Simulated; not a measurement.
A plane-wave DFT run (scalar-relativistic PAW potentials unless the input names others): input and command.

```yaml
crystal:
  lattice:
    - [2.5594946293, 0.0, 0.0]
    - [-1.2797473146, 2.2165873698, 0.0]
    - [0.0, 0.0, 2.6607113453]
  atoms:
    - { symbol: Si, position: [0.0, 0.0, 0.0] }
basis:
  ecutwfc: 420
kpoints:
  mp_grid: { grid: [30, 30, 26] }
hamiltonian:
  xc: pbe
  hubbard: { sites: [{ species: Si, l: f, u_eff: 30.0 }] }
scf:
  occupations: { method: gaussian, width: 0.15 }
  max_iter: 60
output:
  forces: true
  eigenvalues: true
  stress: true
```

```bash
dft run input.yaml --threads 1 --pin off --max-ram 2560MiB --backend cpu --events-out ev --progress --plain --runs-dir out
```

Task: What will the program do with this input?

Result: The program refuses it, because of a U on a shell that isn't there (hamiltonian.hubbard: not typed → {"sites": [{"species": "Si", "l": "f", "u_eff": 30.0}]}). Without that key it is accepted.

Abridged log:
```
Error: inconsistent input (hamiltonian.hubbard.sites[].l, hamiltonian.hubbard.sites[].shell): the file of Si doesn't list 4f, and it can't be added: PBE doesn't bind the shell 4f of the free atom, whose level lies at +1.08 eV. Type an atom or ion with it (hamiltonian.pseudopotentials.projection_atoms), take another file or name another shell
```